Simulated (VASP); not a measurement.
# SiF4: electric field gradients with PBE

Crystal: SiF4.

```
CELL_PARAMETERS angstrom
-2.70500 2.70500 2.70500
2.70500 -2.70500 2.70500
5.41000 5.41000 0.00000
ATOMIC_POSITIONS crystal
Si 0.92409 0.00073 0.97638
Si 0.42409 0.50073 0.47638
F 0.19098 0.17182 0.17791
F 0.69098 0.67182 0.67791
F 0.67498 0.99982 0.00591
F 0.17498 0.49982 0.50591
F 0.69098 0.67182 0.33391
F 0.19098 0.17182 0.83391
F 0.01898 0.65582 0.00591
F 0.51898 0.15582 0.50591
```

The cell isn't the ideal one: all F atoms moved 0.5 Å in one direction.

```
Program                : VASP 6.6.1
Task                   : electric field gradients
Functional             : PBE
Potentials or basis    : VASP PAW PBE potentials, release 64 (Si, F)
Cutoff                 : 520 eV
k mesh                 : 5 × 5 × 3
Occupations            : gaussian, width 0.02 eV
Spin                   : no spin polarisation
Further INCAR settings : ALGO = Fast; EDIFF = 1e-08
```

The pressure is 20.4 GPa, the largest force is 47.703 eV/Å and the band gap on the k mesh is 4.58 eV.

Forces on the atoms (eV/Å):
```
Si  -31.406  24.160  26.562
Si  -31.406  24.160  26.562
F    -0.742  -2.397  -1.907
F    -0.742  -2.397  -1.907
F    28.585 -18.390 -23.542
F    28.585 -18.390 -23.542
F     1.481  -0.287  -1.817
F     1.481  -0.287  -1.817
F     2.082  -3.086   0.703
F     2.082  -3.086   0.703
```

Stress tensor (GPa, compression positive):
```
 37.51 -29.21 -43.12
-29.21   3.08  21.93
-43.12  21.93  20.72
```

Levels at points of the mesh, in eV from the valence-band top:
| k point | band 29 | band 30 | band 31 | band 32 | band 33 | band 34 | band 35 | band 36 |
| --- | --- | --- | --- | --- | --- | --- | --- | --- |
| (0.00, 0.00, 0.00) | -0.29 | -0.25 | -0.20 | -0.06 | 4.58 | 6.53 | 8.44 | 10.09 |

Electric field gradients, principal values (V/Å²):
```csv
atom,Vxx,Vyy,Vzz
1 Si,95.741,139.502,-235.243
2 Si,95.741,139.502,-235.243
3 F,-86.654,-96.542,183.195
4 F,-86.654,-96.542,183.195
5 F,32.376,36.748,-69.124
6 F,32.376,36.748,-69.124
7 F,-78.786,-82.676,161.462
8 F,-78.786,-82.676,161.462
9 F,-89.542,-97.743,187.285
10 F,-89.542,-97.743,187.285
```

Wall time 3.4 min on 1 thread of AMD EPYC 9R45 96-Core Processor (Zen 5) (shared host), peak memory 0.31 GiB.

Caveat: so large a pressure means that the cell lies far from this level's equilibrium, or that cutoff or potentials fall short; an odd mesh through Γ misses points on the zone boundary, where band edges often lie; forces of over 1 eV/Å show positions far from the minimum, so gaps and moduli don't describe the material at rest.
